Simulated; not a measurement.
**Orbital-resolved density of states of YMn$_{2}$Si$_{2}$**

```yaml
crystal:
  lattice:
    - [-1.96200, 1.96200, 5.22850]
    - [1.96200, -1.96200, 5.22850]
    - [1.96200, 1.96200, -5.22850]
  atoms:
    - { symbol: Y, position: [0.00000, 0.00000, 0.00000] }
    - { symbol: Mn, position: [0.75000, 0.25000, 0.50000] }
    - { symbol: Mn, position: [0.25000, 0.75000, 0.50000] }
    - { symbol: Si, position: [0.37500, 0.37500, 0.00000] }
    - { symbol: Si, position: [0.62500, 0.62500, 0.00000] }
```

Atoms are numbered in the order listed.

The geometry is COD entry 1539059, unchecked; take it as a test cell. Its inner coordinates are ideal values, not refined ones.

Other magnetic orders may lie lower; this is the state that the run reached.

Theory: DFT, PBE, all-electron LAPW, scalar-relativistic.

Settings: a Γ-centred 8×8×10 k mesh, Fermi–Dirac smearing of 0.03 eV, basis error target 1 meV/atom, spin-polarised from start moments Mn2 4, Mn3 4 μB, ending with a cell moment of 3.57 μB; this mesh doesn't keep the crystal's whole symmetry, which leaves small spurious terms.

States per eV for one atom of each kind, in 0.4 eV bins named by their centres, from the Fermi level, projected on a minimal set of Löwdin-orthogonalised atomic shells; orbitals are real harmonics on the Cartesian axes, equal curves share a column, and empty bins are left out, as is all above 5.3 eV, near the top of the computed bands.

Y1 4d:

```
# E all all_up all_dn dz2_up dz2_dn dxz_up=dyz_up dxz_dn=dyz_dn dx2-y2_up dx2-y2_dn dxy_up dxy_dn
-9.5 0.01 0.01 0.01 0.00 0.00 0.00 0.00 0.00 0.00 0.00 0.00
-9.1 0.04 0.02 0.02 0.00 0.00 0.00 0.00 0.00 0.00 0.01 0.01
-8.7 0.19 0.08 0.10 0.01 0.01 0.00 0.00 0.00 0.00 0.07 0.09
-8.3 0.13 0.07 0.06 0.01 0.00 0.00 0.00 0.00 0.00 0.06 0.05
-7.9 0.05 0.03 0.03 0.01 0.01 0.01 0.01 0.00 0.00 0.00 0.00
-7.5 0.15 0.08 0.07 0.01 0.01 0.03 0.03 0.00 0.00 0.00 0.00
-7.1 0.16 0.08 0.08 0.01 0.01 0.03 0.04 0.00 0.00 0.00 0.00
-6.7 0.08 0.03 0.05 0.00 0.00 0.01 0.02 0.00 0.00 0.00 0.00
-5.1 0.02 0.01 0.00 0.01 0.00 0.00 0.00 0.00 0.00 0.00 0.00
-4.7 0.18 0.11 0.07 0.03 0.02 0.01 0.00 0.04 0.03 0.03 0.01
-4.3 0.19 0.08 0.11 0.01 0.02 0.02 0.02 0.02 0.03 0.01 0.02
-3.9 0.17 0.08 0.09 0.01 0.01 0.02 0.02 0.02 0.02 0.01 0.01
-3.5 0.14 0.07 0.08 0.01 0.01 0.02 0.01 0.02 0.02 0.01 0.01
-3.1 0.21 0.14 0.07 0.01 0.01 0.03 0.01 0.04 0.02 0.04 0.01
-2.7 0.46 0.32 0.14 0.05 0.02 0.08 0.02 0.04 0.04 0.07 0.04
-2.3 0.64 0.26 0.38 0.06 0.01 0.07 0.09 0.02 0.07 0.03 0.13
-1.9 0.50 0.17 0.33 0.02 0.04 0.05 0.12 0.01 0.02 0.03 0.03
-1.5 0.49 0.16 0.34 0.04 0.14 0.02 0.07 0.06 0.03 0.02 0.03
-1.1 0.37 0.20 0.16 0.05 0.04 0.05 0.05 0.04 0.01 0.01 0.01
-0.7 0.45 0.25 0.21 0.04 0.05 0.06 0.05 0.06 0.04 0.01 0.02
-0.3 0.73 0.32 0.41 0.03 0.12 0.06 0.03 0.16 0.21 0.03 0.03
0.1 0.43 0.25 0.18 0.02 0.04 0.03 0.01 0.10 0.10 0.06 0.01
0.5 0.58 0.29 0.29 0.04 0.04 0.02 0.07 0.07 0.09 0.13 0.01
0.9 0.70 0.41 0.29 0.12 0.04 0.05 0.07 0.06 0.08 0.13 0.03
1.3 0.79 0.37 0.42 0.09 0.05 0.09 0.05 0.06 0.06 0.04 0.20
1.7 0.71 0.36 0.35 0.13 0.10 0.07 0.03 0.03 0.05 0.06 0.14
2.1 0.64 0.24 0.40 0.08 0.11 0.05 0.08 0.02 0.06 0.05 0.06
2.5 0.79 0.29 0.50 0.11 0.15 0.04 0.12 0.07 0.02 0.04 0.08
2.9 0.81 0.55 0.26 0.13 0.09 0.12 0.03 0.13 0.05 0.05 0.06
3.3 1.12 0.50 0.62 0.11 0.19 0.09 0.12 0.14 0.14 0.07 0.06
3.7 1.36 0.80 0.56 0.13 0.11 0.17 0.10 0.19 0.15 0.14 0.09
4.1 2.05 1.15 0.90 0.28 0.18 0.16 0.13 0.31 0.27 0.23 0.19
4.5 2.42 1.09 1.33 0.34 0.36 0.12 0.16 0.33 0.45 0.17 0.20
4.9 1.61 0.83 0.78 0.18 0.17 0.13 0.11 0.21 0.23 0.17 0.15
```

Mn2 3d:

```
# E all all_up all_dn dz2_up dz2_dn dxz_up=dyz_up dxz_dn=dyz_dn dx2-y2_up dx2-y2_dn dxy_up dxy_dn
-9.1 0.01 0.01 0.01 0.00 0.00 0.00 0.00 0.00 0.00 0.00 0.00
-8.7 0.05 0.03 0.02 0.00 0.00 0.01 0.01 0.01 0.01 0.00 0.00
-8.3 0.02 0.02 0.01 0.00 0.00 0.01 0.00 0.00 0.00 0.00 0.00
-7.9 0.02 0.01 0.01 0.00 0.00 0.00 0.00 0.01 0.00 0.00 0.00
-7.5 0.05 0.03 0.02 0.00 0.00 0.01 0.00 0.02 0.01 0.00 0.00
-7.1 0.08 0.05 0.03 0.00 0.00 0.01 0.01 0.03 0.01 0.00 0.00
-6.7 0.07 0.04 0.03 0.00 0.00 0.01 0.01 0.02 0.01 0.00 0.00
-5.1 0.01 0.01 0.00 0.01 0.00 0.00 0.00 0.00 0.00 0.00 0.00
-4.7 0.20 0.17 0.03 0.02 0.01 0.03 0.01 0.05 0.00 0.04 0.01
-4.3 0.27 0.18 0.09 0.01 0.01 0.02 0.01 0.08 0.01 0.05 0.04
-3.9 0.33 0.22 0.11 0.03 0.01 0.06 0.01 0.03 0.04 0.04 0.03
-3.5 0.38 0.28 0.10 0.03 0.02 0.09 0.02 0.05 0.02 0.03 0.02
-3.1 0.69 0.57 0.12 0.05 0.02 0.19 0.03 0.09 0.02 0.05 0.02
-2.7 1.18 0.97 0.21 0.15 0.03 0.22 0.05 0.30 0.03 0.09 0.04
-2.3 1.71 1.26 0.45 0.20 0.02 0.18 0.15 0.20 0.05 0.49 0.09
-1.9 1.68 1.33 0.34 0.36 0.05 0.26 0.05 0.04 0.10 0.42 0.09
-1.5 1.94 1.17 0.77 0.49 0.17 0.19 0.11 0.14 0.10 0.15 0.28
-1.1 2.65 1.88 0.77 0.43 0.10 0.23 0.13 0.85 0.07 0.14 0.33
-0.7 2.08 1.21 0.88 0.07 0.26 0.40 0.15 0.25 0.02 0.09 0.30
-0.3 1.29 0.45 0.83 0.06 0.33 0.15 0.15 0.06 0.03 0.03 0.17
0.1 0.66 0.25 0.42 0.04 0.22 0.07 0.06 0.03 0.02 0.02 0.05
0.5 1.14 0.21 0.93 0.05 0.23 0.05 0.16 0.01 0.34 0.06 0.05
0.9 2.27 0.59 1.68 0.18 0.11 0.03 0.43 0.01 0.63 0.34 0.08
1.3 1.51 0.39 1.12 0.12 0.11 0.02 0.32 0.01 0.32 0.21 0.06
1.7 0.74 0.15 0.59 0.04 0.12 0.02 0.08 0.01 0.22 0.06 0.09
2.1 0.78 0.07 0.72 0.01 0.28 0.01 0.05 0.00 0.02 0.02 0.31
2.5 0.54 0.09 0.45 0.01 0.15 0.03 0.04 0.00 0.01 0.01 0.20
2.9 0.21 0.12 0.09 0.02 0.01 0.04 0.03 0.01 0.00 0.02 0.02
3.3 0.28 0.07 0.21 0.01 0.03 0.02 0.07 0.01 0.01 0.01 0.04
3.7 0.22 0.09 0.13 0.01 0.02 0.02 0.04 0.02 0.01 0.02 0.02
4.1 0.26 0.11 0.16 0.01 0.02 0.02 0.04 0.02 0.02 0.02 0.04
4.5 0.27 0.08 0.19 0.02 0.03 0.02 0.05 0.01 0.04 0.01 0.03
4.9 0.22 0.07 0.15 0.01 0.03 0.02 0.04 0.02 0.03 0.01 0.02
```

Si4 3p:

```
# E all all_up all_dn pz_up pz_dn px_up=py_up px_dn=py_dn
-9.9 0.01 0.00 0.00 0.00 0.00 0.00 0.00
-9.5 0.02 0.01 0.01 0.01 0.01 0.00 0.00
-9.1 0.03 0.02 0.02 0.01 0.01 0.00 0.00
-8.7 0.07 0.03 0.04 0.02 0.03 0.01 0.01
-8.3 0.03 0.02 0.02 0.02 0.01 0.00 0.00
-7.9 0.04 0.02 0.02 0.02 0.02 0.00 0.00
-7.5 0.08 0.04 0.04 0.04 0.03 0.00 0.00
-7.1 0.09 0.05 0.05 0.04 0.04 0.00 0.00
-6.7 0.06 0.02 0.03 0.02 0.03 0.00 0.00
-5.1 0.04 0.03 0.01 0.02 0.01 0.00 0.00
-4.7 0.58 0.39 0.19 0.15 0.08 0.12 0.06
-4.3 0.65 0.29 0.36 0.10 0.11 0.09 0.13
-3.9 0.61 0.29 0.32 0.11 0.13 0.09 0.10
-3.5 0.48 0.24 0.24 0.09 0.08 0.08 0.08
-3.1 0.73 0.46 0.27 0.18 0.11 0.14 0.08
-2.7 1.03 0.56 0.47 0.06 0.19 0.25 0.14
-2.3 1.09 0.34 0.75 0.06 0.06 0.14 0.34
-1.9 0.74 0.28 0.46 0.05 0.08 0.12 0.19
-1.5 0.46 0.13 0.34 0.04 0.09 0.04 0.12
-1.1 0.32 0.12 0.20 0.04 0.04 0.04 0.08
-0.7 0.17 0.11 0.06 0.02 0.02 0.04 0.02
-0.3 0.19 0.13 0.07 0.02 0.03 0.05 0.02
0.1 0.12 0.09 0.03 0.02 0.02 0.03 0.01
0.5 0.12 0.08 0.03 0.02 0.01 0.03 0.01
0.9 0.20 0.17 0.04 0.03 0.01 0.07 0.01
1.3 0.18 0.12 0.06 0.03 0.01 0.05 0.02
1.7 0.13 0.08 0.05 0.02 0.01 0.03 0.02
2.1 0.15 0.05 0.09 0.01 0.02 0.02 0.04
2.5 0.21 0.13 0.08 0.06 0.01 0.03 0.03
2.9 0.22 0.16 0.06 0.05 0.03 0.05 0.01
3.3 0.24 0.10 0.15 0.04 0.06 0.03 0.04
3.7 0.23 0.14 0.10 0.05 0.04 0.04 0.03
4.1 0.33 0.19 0.14 0.09 0.05 0.05 0.04
4.5 0.42 0.22 0.20 0.11 0.11 0.05 0.05
4.9 0.44 0.24 0.20 0.12 0.11 0.06 0.05
```

Y1 5s:

```
# E all all_up all_dn
-10.3 0.01 0.01 0.01
-9.9 0.07 0.03 0.04
-9.5 0.09 0.05 0.05
-9.1 0.11 0.05 0.05
-8.7 0.08 0.04 0.04
-8.3 0.01 0.01 0.00
-7.9 0.01 0.01 0.00
-7.5 0.01 0.00 0.00
-7.1 0.01 0.00 0.00
-5.1 0.01 0.01 0.00
-4.7 0.13 0.08 0.05
-4.3 0.11 0.05 0.06
-3.9 0.07 0.03 0.04
-3.5 0.05 0.02 0.03
-3.1 0.04 0.01 0.03
-2.7 0.07 0.05 0.02
-2.3 0.08 0.05 0.03
-1.9 0.05 0.02 0.03
-1.5 0.06 0.01 0.04
-1.1 0.04 0.02 0.02
-0.7 0.04 0.02 0.02
-0.3 0.04 0.01 0.03
0.1 0.02 0.01 0.01
0.5 0.02 0.01 0.00
0.9 0.02 0.01 0.01
1.3 0.01 0.01 0.01
1.7 0.01 0.00 0.01
2.1 0.01 0.00 0.01
2.5 0.02 0.01 0.01
2.9 0.03 0.02 0.01
3.3 0.04 0.02 0.02
3.7 0.05 0.04 0.02
4.1 0.17 0.12 0.06
4.5 0.27 0.14 0.13
4.9 0.29 0.18 0.11
```

Mn2 4s:

```
# E all all_up all_dn
-10.3 0.01 0.00 0.00
-9.9 0.05 0.03 0.03
-9.5 0.08 0.04 0.04
-9.1 0.10 0.05 0.05
-8.7 0.14 0.07 0.07
-8.3 0.04 0.02 0.02
-7.9 0.06 0.03 0.03
-7.5 0.09 0.05 0.04
-7.1 0.07 0.03 0.03
-6.7 0.02 0.01 0.01
-5.1 0.01 0.00 0.00
-4.7 0.11 0.08 0.03
-4.3 0.14 0.06 0.07
-3.9 0.11 0.05 0.06
-3.5 0.06 0.02 0.03
-3.1 0.05 0.03 0.02
-2.7 0.05 0.03 0.03
-2.3 0.04 0.01 0.02
-1.9 0.02 0.01 0.01
-1.5 0.01 0.01 0.01
-1.1 0.01 0.01 0.00
-0.7 0.02 0.01 0.01
-0.3 0.02 0.01 0.00
0.1 0.01 0.01 0.00
0.5 0.02 0.00 0.01
0.9 0.03 0.01 0.02
1.3 0.02 0.01 0.01
1.7 0.01 0.00 0.01
2.1 0.01 0.00 0.01
2.5 0.02 0.01 0.01
2.9 0.02 0.02 0.01
3.3 0.03 0.01 0.02
3.7 0.04 0.03 0.01
4.1 0.09 0.05 0.03
4.5 0.08 0.04 0.04
4.9 0.09 0.05 0.04
```

Si4 3s:

```
# E all all_up all_dn
-10.3 0.01 0.01 0.01
-9.9 0.08 0.04 0.04
-9.5 0.15 0.07 0.08
-9.1 0.28 0.14 0.14
-8.7 0.76 0.36 0.40
-8.3 0.27 0.16 0.11
-7.9 0.15 0.08 0.07
-7.5 0.34 0.18 0.16
-7.1 0.44 0.22 0.22
-6.7 0.36 0.15 0.21
-6.3 0.01 0.00 0.01
-4.7 0.04 0.02 0.01
-4.3 0.04 0.02 0.03
-3.9 0.04 0.02 0.03
-3.5 0.03 0.01 0.02
-3.1 0.03 0.01 0.02
-2.7 0.06 0.03 0.02
-2.3 0.02 0.01 0.01
-1.9 0.03 0.01 0.02
-1.5 0.02 0.00 0.01
-1.1 0.02 0.02 0.00
-0.7 0.02 0.02 0.00
-0.3 0.02 0.02 0.00
0.1 0.02 0.01 0.00
0.5 0.02 0.01 0.01
0.9 0.02 0.01 0.01
1.3 0.02 0.01 0.01
1.7 0.02 0.01 0.01
2.1 0.01 0.01 0.01
2.5 0.08 0.07 0.01
2.9 0.09 0.06 0.03
3.3 0.10 0.04 0.07
3.7 0.11 0.06 0.04
4.1 0.17 0.09 0.08
4.5 0.16 0.06 0.10
4.9 0.13 0.07 0.06
```

The run behind this (5 atoms in its input) took 6.4 min (wall time) on 2 threads (processor not recorded). The program was a development build.
